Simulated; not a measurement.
# TiFe: strain energy, fitted

TiFe, Pm-3m, a = 2.916 Å. The structure is a COD entry; whether it is the stable form wasn't checked. The program: PBEsol, PAW, 420 eV, Γ-centred 18×18×18 mesh on 2 atoms, Gaussian smearing 0.10 eV; no spin polarisation. Series: equal strain along all axes, cell held, atoms fixed by symmetry; x is the strain in per cent. y is the free energy over the unstrained cell, V0 = 12.402 Å³/atom.

```tsv
x (%)	y (meV/atom)
-3.0	?
-2.0	31.12
-1.0	7.54
0.0	0.00
1.0	7.10
2.0	27.55
3.0	60.14
```

Fit y = c2 x² + c3 x³ to the other rows, turn c2 into a modulus, and predict the missing energy.

Least squares on the rows shown. y = 7.3378 x² − 0.21923 x³. In eV per unit strain² c2 is 73.38; the stiffness is B for this strain (E = 9/2 B V0 ε², shape held): 2 × 73.38 × 160.2 / (9 × 12.402) = 211 GPa. At x = -3.0 the fit asked for gives 71.96 meV/atom. The run gave 72.24 meV/atom, so the fit is 0.28 meV/atom too low, 0.39 % of the span of the series, against an rms of 0.03 meV/atom on the fitted rows. The row lies outside the fitted range. With a term in x⁴ added, a fit to the same known rows predicts 72.19 meV/atom, so most of the miss is curvature that the known rows already hold.

Time and hardware: 7 of the runs behind this (PBEsol single point; inputs of 2 atoms) took 4.9 to 6.9 s of wall time each (median 5 s), on one thread of Arm Neoverse V1. Launch command: `dft run input.yaml --threads 1 --pin off --max-ram 2560MiB --backend cpu --events-out ev --progress --plain --runs-dir out`. The hosts were shared, so the times are rough. The program was a development build.
